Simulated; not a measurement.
Zr2Al3Co: do energies and stresses tell the same story?

These are results of an electronic-structure code, DFT PBE, scalar-relativistic, plane waves, PAW, not measurements.

Cutoff 420 eV; k points 9×9×9 on the computed 6-atom cell (Γ-centred); Gaussian smearing, width 0.10 eV; no spin polarisation.

Relaxed cell: R-3m, a = 5.266 Å, b = 5.266 Å, c = 12.452 Å, α = 90.00°, β = 90.00°, γ = 120.00°, 6 atoms in the primitive cell. Whether it is the stable form of this composition wasn't checked.

Energies at zero smearing and pressures from the stress tensor, at volumes with shape and atoms relaxed:
```csv
V (Å³/atom),E − E(first) (meV/atom),P (GPa)
14.618,0.00,20.92
15.117,-54.82,14.46
15.615,-90.98,8.90
16.113,-111.05,4.10
16.612,-117.26,-0.02
17.110,-111.54,-3.57
17.609,-95.55,-6.63
18.273,-60.73,-10.04
```

**Question.** Check P = −dE/dV between neighbouring volumes, and get the bulk modulus from the pressures alone.

**Answer.** With 1 eV/Å³ = 160.2 GPa:
```
middle V (Å³/atom)  −ΔE/ΔV (GPa) mean P (GPa)
            14.868        17.623        17.690
            15.366        11.625        11.680
            15.864         6.454         6.501
            16.363         1.998         2.041
            16.861        -1.841        -1.799
            17.359        -5.140        -5.101
            17.941        -8.396        -8.333
```

The two differ by 0.07 GPa at most. The mean of two end pressures misses the average over a step by about ΔV² P″/12, up to 0.08 GPa here; with that taken off 0.01 GPa remains. Around V = 16.612 Å³/atom, the two neighbours give B = −V ΔP/ΔV = 16.612 × 7.68 / 0.997 = 128.0 GPa, against B0 = 127.5 GPa from the Birch–Murnaghan fit of the energies.

Spin polarisation was left out, and a magnetic state may lie lower.

A ferromagnetic start lost its moments in a first run, so spin was left out; other magnetic orders weren't tried.

Cost: 9 runs of about 9.6 core-minutes in all, on Intel Xeon Platinum 8488C (Sapphire Rapids) (shared hosts).